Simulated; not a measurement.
LaMg: pressure and energy above given cell against volume ratio

Results calculated with an electronic-structure code, not measured. Plane-wave density functional theory, PAW datasets, Gaussian smearing 0.05 eV: equation of state, the given zero-pressure cell scaled in volume with shape and atoms relaxed.

The cell before it is scaled or strained:
```
CELL_PARAMETERS angstrom
5.51130 0.00000 0.00000
0.00000 3.91010 0.00000
0.00000 0.00000 5.51200
ATOMIC_POSITIONS crystal
La 0.75000 0.00000 0.75020
La 0.25000 0.00000 0.24980
Mg 0.25000 0.50000 0.74960
Mg 0.75000 0.50000 0.25040
```

Settings of every row: functional PBE; exact exchange fraction 0; fraction rule fixed; exchange screening 0 Å⁻¹; dispersion D3(BJ); spin treatment none; moment partition spheres; spin axis none; wave cutoff 420 eV; k mesh 6x8x6.

Atom hubbard u: 0 on all atoms.

Limits: no spin-orbit coupling, which matters for these elements; the cell comes from a prototype or a list of computed structures and needn't be the stable phase.

| row | volume ratio | V (Å³/atom) | pressure (GPa) | energy above given cell (meV per atom) |
| --- | --- | --- | --- | --- |
| 1 | 0.96 | 28.508 | 1.59 | 5.63 |
| 2 | 0.98 | 29.102 | ? | ? |
| 3 | 1 | 29.696 | -0.02 | 0 |
| 4 | 1.02 | 30.289 | -0.73 | 1.41 |
| 5 | 1.04 | 30.883 | -1.37 | 5.31 |

Question: what pressure and energy above given cell should row 2 give?

Worked fit of pressure. Take u = (V_r/V)^(2/3) − 1 with V_r = 29.992 Å³ an atom, which is twice the finite (Eulerian) strain; such expansions in the strain, on which the Birch-Murnaghan equation of state is built, carry the rest volume and the bulk modulus. The shown rows have u = 0.03441, 0.00663, -0.00655, -0.01933. Least squares give pressure = −0.382 + 53.4 × u + 113.6 × u² GPa; a straight line predicts inner rows, each left out in turn, worse (root mean square 0.05 against 0.0072 GPa). All shown rows lie on it to the printed digit. The pressure vanishes at u = 0.0070, or V = 29.68 Å³ an atom, and there the bulk modulus with shape and atoms relaxed is B = −V dP/dV = (2/3)(1 + u) dP/du = 36.9 GPa. The withheld row has u = 0.02029, so the fit gives −0.382 + 53.4 × (0.02029) + 113.6 × (0.02029)² = 0.75 GPa.

The calculation gave 0.75 GPa. The fit meets it to the printed digit.

Worked fit of energy above given cell. Take u = (V_r/V)^(2/3) − 1 with V_r = 29.992 Å³ an atom, which is twice the finite (Eulerian) strain; such expansions in the strain, on which the Birch-Murnaghan equation of state is built, carry the rest volume and the bulk modulus. The shown rows have u = 0.03441, 0.00663, -0.00655, -0.01933. Least squares give energy above given cell = 0.381 − 108.33 × u + 7582 × u² meV per atom; a straight line predicts inner rows, each left out in turn, worse (root mean square 3.3 against 0.012 meV per atom). The rows lie off it by 0.00, 0.00, -0.01, 0.00. Its lowest point lies at u = 0.0071, or V = 29.67 Å³ an atom, and the curvature there gives the bulk modulus with shape and atoms relaxed, B = (4/9)(1 + u)² E″(u)/V = 36.9 GPa. The withheld row has u = 0.02029, so the fit gives 0.381 − 108.33 × (0.02029) + 7582 × (0.02029)² = 1.30 meV per atom.

The calculation gave 1.32 meV per atom. The fit lies 0.02 meV per atom (1.5 % of the value, 0.36 % of the column's range) below it; its largest miss of a shown row is 0.01 meV per atom.

Cost: 5 of the runs behind this (inputs of 4 atoms) needed 6.1 to 8.2 s of wall time each (median 7.2 s), on 4 threads of Intel Xeon Platinum 8488C (Sapphire Rapids). Launch command: `dft run input.yaml --threads 4 --pin off --max-ram 6144MiB --backend cpu --events-out ev --progress --plain --runs-dir out`. The hosts were shared with other jobs. The program was a development build.
